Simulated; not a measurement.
Space group Pm-3m (No. 221). a = 3.576 Å, b = 3.576 Å, c = 3.576 Å, α = 90.00°, β = 90.00°, γ = 90.00°
```
atom site symmetry x y z
  Li    1b m-3m  0.5000  0.5000  0.5000
  Pb    1a m-3m  0.0000  0.0000  0.0000
```

Equation of state of this LiPb structure (not necessarily the ground state), with shape and atoms relaxed at each volume where symmetry leaves them free. It has no gap at any of these volumes. All numbers below come from an electronic-structure code, DFT PBE, scalar-relativistic, plane waves, PAW.

Settings: cutoff 420 eV, Γ-centred mesh 12×12×12 on the computed 2-atom cell, Gaussian smearing of 0.10 eV; no spin polarisation.

```
V (Å³/atom) E − E(largest V) (meV/atom) P (GPa)
     20.123                        20.88     5.40
     20.809                         1.48     3.70
     21.495                       -11.10     2.24
     22.181                       -17.93     1.01
     22.867                       -19.90    -0.03
     23.553                       -17.77    -0.92
     24.239                       -12.12    -1.68
     25.154                         0.00    -2.52
```

Problem. Fit a third-order Birch–Murnaghan equation to E(V).

Solution. V0 = 22.83 Å³/atom, B0 = 32 GPa, B0' = 4.5.

Spin-orbit coupling is left out, which matters for the bands of heavy elements.

Wall time of the runs with 2 atoms in the input, where recorded: PBE cell relaxation, 3.5 s on 2 threads of Intel Xeon 6975P-C (Granite Rapids); PBE single point (7 runs), 2.8 to 6.3 s each on one thread of Intel Xeon Platinum 8259CL (Skylake/Cascade Lake). The times give a sense of scale, and aren't a controlled comparison. The hosts were shared, so the times are rough. The program was a development build.
